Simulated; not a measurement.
# What settings do to one calculation: Br started on a C site in antifluorite Be2C, 24 atoms, charge 0

unnamed code (PAW, plane waves), atoms fixed. The base input:

```yaml
crystal:
  lattice:
    - [8.621276, 0.000000, 0.000000]
    - [0.000000, 4.310638, 0.000000]
    - [0.000000, 0.000000, 4.310638]
  atoms:
    - { symbol: Be, position: [0.376133, 0.243886, 0.256193], spin: 0.111 }
    - { symbol: Be, position: [0.870883, 0.246720, 0.254786] }
    - { symbol: Be, position: [0.138461, 0.751245, 0.244883] }
    - { symbol: Be, position: [0.627931, 0.747055, 0.246163], spin: 0.111 }
    - { symbol: Be, position: [0.129067, 0.245468, 0.742389] }
    - { symbol: Be, position: [0.627945, 0.255153, 0.744146], spin: 0.111 }
    - { symbol: Be, position: [0.127176, 0.254058, 0.254000] }
    - { symbol: Be, position: [0.630494, 0.234532, 0.247446], spin: 0.111 }
    - { symbol: Be, position: [0.381481, 0.737278, 0.752179], spin: 0.111 }
    - { symbol: Be, position: [0.885907, 0.753213, 0.743832] }
    - { symbol: Be, position: [0.377441, 0.738806, 0.244925], spin: 0.111 }
    - { symbol: Be, position: [0.869713, 0.764644, 0.248546] }
    - { symbol: Be, position: [0.376888, 0.246133, 0.772181], spin: 0.111 }
    - { symbol: Be, position: [0.873785, 0.257373, 0.752180] }
    - { symbol: Be, position: [0.121994, 0.743187, 0.765873] }
    - { symbol: Be, position: [0.625618, 0.745146, 0.765371], spin: 0.111 }
    - { symbol: C, position: [0.003219, 0.992784, 0.999781] }
    - { symbol: C, position: [0.498787, 0.993324, 0.008627] }
    - { symbol: C, position: [0.251671, 0.508232, 0.997223] }
    - { symbol: C, position: [0.752229, 0.504607, 0.006652] }
    - { symbol: C, position: [0.256225, 0.989703, 0.500270] }
    - { symbol: C, position: [0.752700, 0.003132, 0.488092] }
    - { symbol: C, position: [0.998083, 0.489771, 0.490598] }
    - { symbol: Br, position: [0.499222, 0.491392, 0.503881], spin: 0.111 }
kpoints:
  mp_grid: { grid: [2, 2, 2], shift: [0.5, 0.5, 0.5] }
hamiltonian:
  xc: pbesol
magnetization:
  spin_polarized: true
scf:
  occupations: { method: fermi_dirac, width: 0.01 }
output:
  forces: true
  eigenvalues: true
  stress: true
  populations: true
  write_density: true
  write_potential: true
  elf: true
  volumetric_format: npy
```

Command:

```sh
dft run in.yaml --threads 8 --pin off --max-ram 13300MiB --runs-dir r --events-out ev --progress --plain
```

It converged in 15 iterations and 3.6 s of wall time on 8 threads of a Neoverse-V2 processor, on a host shared with other runs; peak host memory 0.62 GiB; largest force component 4.12 eV/Å, pressure 30.84 GPa. The cutoff was the default, 420 eV. The base isn't a converged reference: it has few k points, and its atoms are unrelaxed. Each run below changes the keys shown and caps the iterations.

| run | changed | ending | iterations | free energy less the base (meV per atom) | rms change of forces (eV/Å) | change of pressure (GPa) | wall time (s, shared host) |
| --- | --- | --- | --- | --- | --- | --- | --- |
| 1 | initial_magnetization 1, xc_grid 1 (2 is the default), max_iter 50 | converged | 15 | 0.0 | 0.000 | 0.00 | 2.6 CPU |
| 2 | initial_magnetization 2, accuracy high, max_iter 70 | converged | 15 | 0.0 | 0.000 | 0.00 | 2.8 CPU |
| 3 | width 1.0 eV, max_iter 90, k points a 3×3×3 mesh centred on Γ | converged | 14 | -237.7 | 0.716 | 3.57 | 8.6 CPU |
| 4 | dr2_threshold 1e-05, width 0.03 eV, dispersion rvv10, max_iter 80 | refused | – | – | – | – | – |
| 5 | max_iter 14, xc_grid 2 (2 is the default), width 0.5 eV | converged | 13 | -73.1 | 0.506 | 1.06 | 2.6 CPU |
| 6 | xc_grid 2 (2 is the default), max_iter 4 | not converged | – | – | – | – | – |
| 7 | n_extra_bands 4, max_iter 50 | converged | 14 | 0.0 | 0.000 | 0.00 | 2.2 CPU |
| 8 | mixing algorithm anderson, max_iter 60, total_charge -1 | converged | 14 | other zero | 0.302 | -6.50 | 15 CPU |

«Other zero»: another functional, charge or dispersion term moves the zero of energy, so the difference says nothing of accuracy.

Question: Which changes leave the result alone, and which of the same physical model moves the forces most?

Answer: The forces move by under 0.002 eV/Å in runs 1, 2, 7. Run 3 (width 1.0 eV, max_iter 90, k points a 3×3×3 mesh centred on Γ) moves them most among the runs with the same functional, charge and dispersion term, by 0.716 eV/Å.

Question: Why did some runs give no result?

Answer: - run 4: inconsistent input (hamiltonian.dispersion, hamiltonian.xc): `dispersion: rvv10` has no transferable b for PBE exchange — Sabatini et al. (2013) fitted b=6.3 to rPW86, and the PBE refits of Peng & Perdew (2017) are task-dependent (b=6.6 S22 / b=10.0 layered). …
- run 6: did not converge after 4 iterations: dr2 = 2.62e-1 (threshold 1.00e-7), under the density mixer `msr1`, which `scf.mixing.algorithm: auto` chose by the deck's other keys (type `scf.mixing.algorithm: msr1` to keep it);
